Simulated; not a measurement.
# NaCuTe: the gap against volume

NaCuTe, P4/nmm, a = 4.361 Å, c = 7.110 Å. The structure is a COD entry; whether it is the stable form wasn't checked. The program: r2SCAN, PAW, 500 eV, Γ-centred 6×6×4 mesh on 6 atoms, Gaussian smearing 0.02 eV; no spin polarisation. Shape and atoms are relaxed at each volume; x = ln(V/V0) with V0 = 22.534 Å³/atom. The gap is read at the mesh points alone.

```
      x gap y (eV)
-0.0619       1.454
-0.0305       1.337
 0.0000       1.228
 0.0296           ?
 0.0583       1.038
```

Task: Fit a straight line to the other rows, give the volume deformation potential of the gap and its pressure coefficient, and predict the missing gap. B0 = 36.9 GPa.

Result: Means x = -0.008525, y = 1.2643; Σ(Δx)² = 0.007870, ΣΔxΔy = -0.02715; the slope is their ratio. y = 1.235 − 3.450 x. The slope is the deformation potential a = dE_g/d ln V = -3.45 eV, and dE_g/dP = −a/B0 = 93.5 meV/GPa. At x = 0.0296 the fit asked for gives 1.133 eV. The run gave 1.129 eV, so the fit is 0.004 eV too high, within the rms miss on the fitted rows (0.005 eV).

Spin-orbit coupling is left out, which matters for the bands of heavy elements. Semilocal functionals give gaps under the measured ones; changes of the gap mostly carry over better.

Cost: 5 runs of about 9.3 core-minutes in all, on Arm Neoverse V2 (shared hosts).